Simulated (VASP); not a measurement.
Here is a VASP 6.6.1 calculation.

Contents of INCAR:

```
PREC = Accurate ; ENCUT = 520
EDIFF = 1E-7 ; ISMEAR = 0
SIGMA = 0.1 ; LREAL = F
LASPH = T ; NELM = 100
ALGO = Fast ; ISIF = 2
LWAVE = F ; LCHARG = F
GGA = PS ; NBANDS = 15
```

Contents of KPOINTS:

```
regular mesh
0
Gamma
  4 4 4
```

POSCAR

```
SrTe
1.0
    4.0879160000      0.0000000000      0.0000000000
    0.0000000000      4.0879160000      0.0000000000
    0.0000000000      0.0000000000      4.0879160000
Sr Te
1 1
Direct
    0.0000000000      0.0000000000      0.0000000000
    0.5000000000      0.5000000000      0.5000000000
```

Potentials or basis: VASP PAW PBE potentials, release 64 (Sr_sv, Te).

Command:

```bash
$ cat potpaw_PBE.64/Sr_sv/POTCAR potpaw_PBE.64/Te/POTCAR > POTCAR
$ mpirun -np 1 vasp_std > vasp.out
```

(1) What does it give for the band gap on the k mesh?

(2) What does it give for the pressure?

## Answers

(1) 0.35 eV, direct.

(2) -1.5 GPa.

Caveat: the PAW data sets were made with another functional, which shifts forces and pressure a little; spin-orbit coupling is left out, which moves the levels of the heavy elements.

Timing: the PBEsol single point behind this (2 atoms in its input) needed 24 s of wall time on one MPI rank of Intel Xeon Platinum 8375C (Ice Lake). The host was shared, so the time is rough.
